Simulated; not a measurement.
# ¹⁷O nuclear quadrupole resonance in NaCaAlPHO5F2

Cell: a Materials Project structure (computed, not necessarily an observed phase), atoms as given.

```cif
data_NaCaAlPHO5F2
_symmetry_space_group_name_H-M 'P2_1/m'
_symmetry_Int_Tables_number 11
_cell_length_a 5.5940
_cell_length_b 7.2995
_cell_length_c 6.9570
_cell_angle_alpha 90.000
_cell_angle_beta 108.580
_cell_angle_gamma 90.000
loop_
_atom_site_label
_atom_site_type_symbol
_atom_site_symmetry_multiplicity
_atom_site_Wyckoff_symbol
_atom_site_fract_x
_atom_site_fract_y
_atom_site_fract_z
Na Na 2 e 0.9711 0.2500 0.4582
Ca Ca 2 a 0.0000 0.5000 0.0000
Al Al 2 d 0.5000 0.5000 0.5000
H H 2 e 0.4792 0.2500 0.2705
P P 2 e 0.4640 0.2500 0.8656
O11 O 4 f 0.4170 0.4234 0.7292
O15 O 2 e 0.7393 0.2500 0.0129
O17 O 2 e 0.2714 0.2500 0.9850
O19 O 2 e 0.5282 0.2500 0.4197
F F 4 f 0.8438 0.4995 0.6506
```

One atom of each set is listed.

Level of theory: DFT, r2SCAN, plane waves and PAW, scalar-relativistic, 500 eV cutoff, Γ-centred 4×3×4 k-points, Fermi–Dirac smearing 0.02 eV.

¹⁷O: I = 5/2, Q = -25.58 mb (year-2017 value). Static lattice, zero field.

Problem. Predict the zero-field ¹⁷O lines of each site.

Solution. For I = 5/2 and η = 0 the lines are 3|C_Q|/20 and twice that; η pulls their ratio below 2. At large η the states mix, and weaker lines appear at sums of the main ones; lines under 5 % of the strongest are left out.

| site | atoms | V_zz (10²¹ V/m²) | C_Q (MHz) | η | line frequencies (MHz) |
| --- | --- | --- | --- | --- | --- |
| O11 | 4 | 9.97 | -6.16 | 0.13 | 0.941, 1.84 |
| O15 | 2 | 9.06 | -5.61 | 0.01 | 0.841, 1.68 |
| O17 | 2 | 9.09 | -5.62 | 0.01 | 0.843, 1.69 |
| O19 | 2 | 10.66 | -6.59 | 0.86 | 1.59, 1.78, 3.37 |

At O15 and O17 V_zz points along its bond to P (within 2°) in each case. At O11 V_zz points along the shorter of its two bonds, to P (within 10°).

At this cell the principal stresses reach 5 GPa in size with r2SCAN, which can matter for small gradients. The largest force is 0.5 eV/Å, so the atoms aren't at the calculated equilibrium and relaxing them would move these values.

Hardware: 1 thread of Arm Neoverse V2 (aarch64; 8 cores open to the job, memory cap 2.5 GiB, no GPU), a shared host with a load of 0.7 a core. Wall time 1.8 min, CPU time 1.8 min, peak memory 1.3 GiB.
